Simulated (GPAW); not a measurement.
Cr:

```xyz
2
Lattice="1.1471 -2.4670 0.0000 1.1471 2.4670 0.0000 0.0000 0.0000 4.0643" Properties=species:S:1:pos:R:3 pbc="T T T"
Cr    1.1471   -1.8282    3.0482
Cr    1.1471    1.8282    1.0161
```

This isn't the form of Cr at room conditions, which is bcc.

Base run:

```yaml
Program: GPAW 26.7.0
Functional: PBEsol
Potentials_or_basis: PAW data sets generated in the run's folder for this functional
Cutoff: 600 eV
Basis: pw
k_mesh: 9 × 9 × 5
Occupations: fermi-dirac, width 0.05 eV
Spin: collinear spin, ferromagnetic start
Starting_moments: "[3.0, 3.0] μB"
Hubbard_terms: Cr d U = 6 eV
```

Its results: pressure 116.4 GPa; net moment 8.82 μB per cell; site moments Cr +3.93 μB; largest force 0.479 eV/Å.

Problem. The run is repeated on the same cell with these changes: hubbard terms from Cr d U = 6 eV to Cr d U = 4 eV. What comes out?

Solution. Pressure 87.3 GPa; net moment 7.42 μB per cell; site moments Cr +3.37 μB; largest force 0.580 eV/Å.

Caveats: the pressure on the cell as given is tens of GPa; the U is typed as a test and isn't derived for this compound.

Time and hardware: of two timed runs behind this (PBEsol+U band structure; inputs of 2 atoms), the shorter took 90 s of wall time and the longer 2.3 min, on one thread of Arm Neoverse V2. The hosts were shared with other jobs.
